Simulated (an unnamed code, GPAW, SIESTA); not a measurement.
# SiRu: programs and potentials compared

```
Ru Si
1.0
     2.91612    0.00000    0.00000
     0.00000    2.91612    0.00000
     0.00000    0.00000    2.91612
Ru Si
1 1
Direct
  0.00000 0.00000 0.00000
  0.50000 0.50000 0.50000
```

The cell comes from a database or a generator and needn't be the stable form of this composition.

Alike in all runs: task band structure; functional PBEsol; k mesh 9 × 9 × 9; occupations fermi-dirac, width 0.05 eV; no spin polarisation; no spin-orbit coupling. Pressure is positive in compression and, in plane waves, holds the error of the finite cutoff.

| program and potentials | plane-wave cutoff (eV) | notes | pressure (GPa) |
| --- | --- | --- | --- |
| GPAW, PAW data sets generated for this functional | 600 | - | -0.21 |
| SIESTA, files PseudoDojo sr-pbesol-0.4.1-standard, DZP (energy shift 0.003 Ry; two zetas on semicore shells) | - | atomic basis | 1.24 |
| unnamed code, all-electron LAPW, scalar-relativistic | - | - | -1.44 |

The pressure spans -1.44 (unnamed code, all-electron LAPW, scalar-relativistic) to 1.24 GPa (SIESTA, files PseudoDojo sr-pbesol-0.4.1-standard, DZP (energy shift 0.003 Ry; two zetas on semicore shells)), with all-electron results at -1.44. Rows in atomic bases carry the error of their basis and grid, which can be large.

The functional is the same throughout but for its coding, so the spread measures potentials, basis and numerics; runs on potential files found faulty are left out.

All three calculations put the cubic cell close to its PBEsol equilibrium volume, but they disagree on the direction of the remaining strain. SIESTA, at 1.24 GPa, would expand the cell, whereas GPAW, at -0.21 GPa, and the all-electron calculation, at -1.44 GPa, would contract it.

These pressures look more dramatic than the structural differences they imply. Transition-metal monosilicides are stiff because Ru 4d states hybridise strongly with Si 3p states and the metal d shell adds cohesion of its own. A very small change in lattice parameter therefore produces a pressure on the gigapascal scale, and the three equilibrium lattice constants should lie close together. GPAW is nearer to the all-electron value than SIESTA is, probably because a double-zeta atomic basis leaves less freedom to describe the compressed bonding region.

The comparison supports a consistent equilibrium volume for this structure, though not a common sign of the residual pressure. Nor does closeness in pressure establish that the band energies agree, since pressure reflects the volume dependence of the total energy rather than individual eigenvalues.

Wall-clock times with 2 atoms in the input: PBEsol band structure in the unnamed code, 24 s on one thread of Intel Xeon at 2.5 GHz (Skylake/Cascade Lake). The times give a sense of scale. The hosts were shared with other jobs. The unnamed code was a development build.
